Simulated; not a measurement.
FePt3 (Isoferroplatinum), 4 atoms in the cell. Symmetry: Pm-3m, No. 221, cubic system. Conventional cell: a = 3.864 Å, b = 3.864 Å, c = 3.864 Å, α = 90.00°, β = 90.00°, γ = 90.00°. Pt (site symmetry 4/mmm) is surrounded by 8 Pt at 2.73 Å and 4 Fe at 2.73 Å. Fe (site symmetry m-3m) has 12 Pt at 2.73 Å as nearest neighbours. 

| Quantity | Value |
| --- | --- |
| Program | unnamed code |
| Task | relaxation of cell and atoms |
| Functional | RPBE |
| Dispersion | D4 |
| Potentials or basis | built-in PAW |
| Cutoff | 420 eV (not typed: the program's choice for these potentials) |
| k mesh | 7 × 7 × 7 |
| Occupations | fermi-dirac, width 0.05 eV |
| Spin | collinear spin, ferromagnetic start |
| Starting moments | [0.0, 0.0, 0.0, 3.0] μB |

Potentials or basis: built-in PAW.

Command:

```console
$ dft run input.yaml --threads 2 --pin off --max-ram 5632MiB --backend cpu --events-out ev --progress --plain --runs-dir out
```

Hardware: 2 threads of Intel(R) Xeon(R) Platinum 8175M CPU @ 2.50GHz (Skylake/Cascade Lake), on a shared host.

Estimate the wall time of this run.

It took 17 s on 2 threads of Intel(R) Xeon(R) Platinum 8175M CPU @ 2.50GHz (Skylake/Cascade Lake), on a shared host, peak memory 0.44 GiB. Counts: scf iterations 44, plane waves 1141, k points 20, bands 44, ion steps 4.
